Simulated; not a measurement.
## SiO2 (P3_121), random displacements

The calculation used DFT PBEsol, scalar-relativistic, plane waves, PAW. Settings: plane waves to 420 eV, k-mesh 6×6×4 (Γ-centred), Gaussian smearing 0.05 eV. No spin polarisation. Energies are free energies at this smearing, counted from the undisturbed cell; pressure is positive in compression.

Zero of the scan (relaxed at this level):

```xyz
9
Lattice="4.2847 -2.4737 0.0000 4.2847 2.4737 0.0000 0.0001 0.0000 5.4405" Properties=species:S:1:pos:R:3 pbc="T T T"
Si    2.0151   -1.1628    0.9068
Si    4.2848   -0.1465    2.7203
Si    6.5544   -1.1628    4.5338
O     3.6614    0.7932    3.8875
O     5.4289   -1.0930    3.3666
O     3.1406   -1.0930    2.0740
O     1.7675    0.3013    0.2606
O     4.9081    0.7932    1.5531
O     6.8020    0.3013    5.1800
```

After a displacement of all atoms with no net shift and a strain of the cell, the run gives ΔE = 36.7 meV/atom; stress (xx, yy, zz, yz, xz, xy; compression positive) (-1.71, 4.05, 4.60, -1.35, -4.35, 0.32) GPa; gap on the mesh 5.61 eV.

```csv
atom,Fx (eV/Å),Fy,Fz
Si1,-0.878,1.233,3.103
Si2,-0.390,0.103,1.145
Si3,0.702,1.234,-3.130
O4,0.598,-0.732,-0.590
O5,-0.093,0.539,0.622
O6,-0.141,0.062,-0.346
O7,-1.133,-1.618,2.221
O8,0.852,0.782,-1.208
O9,0.482,-1.603,-1.817
```

Task: Which displacements (Å, in the unstrained cell) and strain were applied?

Result:
```tsv
atom	ux	uy	uz
Si1	0.01	0.00	-0.04
Si2	0.00	-0.03	0.00
Si3	-0.03	0.01	0.04
O4	-0.02	0.04	0.01
O5	0.00	-0.06	-0.02
O6	-0.01	0.00	-0.01
O7	0.05	0.02	-0.02
O8	0.02	-0.01	0.05
O9	-0.01	0.03	0.00
```
Strain (Voigt, engineering shear): (0.0036, -0.0017, -0.0081, -0.0058, 0.0197, 0.0045).

Cost: 1 run of about 0.68 core-minutes, on Intel Xeon Processor @ 2.50GHz (Skylake/Cascade Lake) (shared hosts).